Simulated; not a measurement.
## YSb, one cell by several methods

```xyz
2
Lattice="0.0000 3.1058 3.1058 3.1058 0.0000 3.1058 3.1058 3.1058 0.0000" Properties=species:S:1:pos:R:3 pbc="T T T"
Y     3.1058    3.1058    3.1058
Sb    0.0000    0.0000    0.0000
```

Atoms are numbered in the order listed.

The cell is the one relaxed in the Materials Project (mp-215), not relaxed further here; entries there can be hypothetical.

No spin–orbit coupling, which matters for the heavy atoms here.

All numbers are computed: DFT, r2SCAN, PAW with the program's default frozen-core files, scalar-relativistic; DFT, r2SCAN, all-electron LAPW, scalar-relativistic.

For PAW: a Γ-centred 10×10×10 k mesh, Fermi–Dirac smearing of 0.05 eV, cutoff 500 eV, no spin polarisation; the PAW files were made with PBE, and the program remakes their frozen cores for this functional. LAPW targets a basis error of 0.25 meV/atom. The runs share mesh, smearing and spin set-up. Plane-wave (PAW) pressures include the program's estimate of the Pulay term.

Stress and pressure are positive in compression.

Levels count from the Fermi level.

PAW results:

| quantity | PAW |
| --- | --- |
| pressure (GPa) | -0.05 |
| highest filled level at U (eV) | -1.570 |
| lowest empty level at U (eV) | 1.198 |
| highest filled level at Γ (eV) | -10.338 |
| lowest empty level at Γ (eV) | 0.530 |
| highest filled level at L (eV) | -1.999 |
| lowest empty level at L (eV) | 3.094 |

(1) What does full-potential LAPW give for the same quantities?

## Answers

(1) 
```
                      quantity     LAPW
                pressure (GPa)    -0.05
highest filled level at U (eV)   -1.570
  lowest empty level at U (eV)    1.198
highest filled level at Γ (eV)  -10.336
  lowest empty level at Γ (eV)    0.530
highest filled level at L (eV)   -1.998
  lowest empty level at L (eV)    3.093
```

Cost: of two timed runs behind this (inputs of 2 atoms), the shorter took 11 s of wall time and the longer 36 s, on one thread (processor not recorded). The program was a development build.
